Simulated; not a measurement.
## C under changes of volume

One of the cells (10.908 Å³/atom); the others are scaled copies at fixed shape and fractional positions:

```
C
1.0
     1.23319    0.71198    8.28262
    -1.23319    0.71198    8.28262
     0.00000   -1.42396    8.28262
C
4
Direct
  0.08717 0.08717 0.08717
  0.75385 0.75385 0.75385
  0.24615 0.24615 0.24615
  0.91283 0.91283 0.91283
```

This isn't the form of C at room conditions, which is graphite.

```yaml
Program: an electronic-structure code
Functional: r2SCAN
Potentials_or_basis: all-electron LAPW, scalar-relativistic
Cutoff: 478 eV (chosen from the basis error)
Basis_error_allowed: 0.002 eV/atom
k_mesh: 12 × 12 × 12
Occupations: fermi-dirac, width 0.05 eV
Spin: no spin polarisation
```

```tsv
volume (Å³/atom)	energy over the lowest point (meV/atom)	pressure (GPa)	gap on the mesh (eV)
10.254	17.91	12.1	0.22
10.472	?	?	?
10.690	0.00	1.4	0.20
10.908	1.32	-3.2	0.20
11.126	8.68	-7.5	0.19
11.345	21.54	-11.4	0.18
11.563	39.44	-14.9	0.18
```

Problem. What does the run at 10.472 Å³/atom give?

Solution. Energy over the lowest point 5.32 meV/atom; pressure 6.5 GPa; gap on the mesh 0.21 eV.

Worked out: A Birch-Murnaghan fit of order 3 (a polynomial in V^(-2/3)) to the other rows has its minimum at 10.75 Å³/atom with B0 = V·E''(V) = 233 GPa and B' = 3.6 at fixed shape and positions, which overstates the stiffness. It gives 5.32 meV/atom at 10.472 Å³/atom, against the run's 5.32, and -dE/dV = 6.5 GPa, against 6.5. A straight line through the other rows of the gap, of slope -0.343 eV per unit of ln V (its deformation potential), gives 0.21 eV, against the run's 0.21.

Energies are extrapolated to zero smearing.

A mesh can miss the band edges.

Time and hardware: 7 timed runs behind this (r2SCAN single point; inputs of 4 atoms) took 21 to 23 s of wall time each (median 21 s), on 2 threads of Intel Xeon Platinum 8488C (Sapphire Rapids). Launch command: `dft run input.yaml --threads 2 --pin off --max-ram 8192MiB --backend cpu --events-out ev --progress --plain --runs-dir out`. The hosts were shared, so the times are rough. The program was a development build.
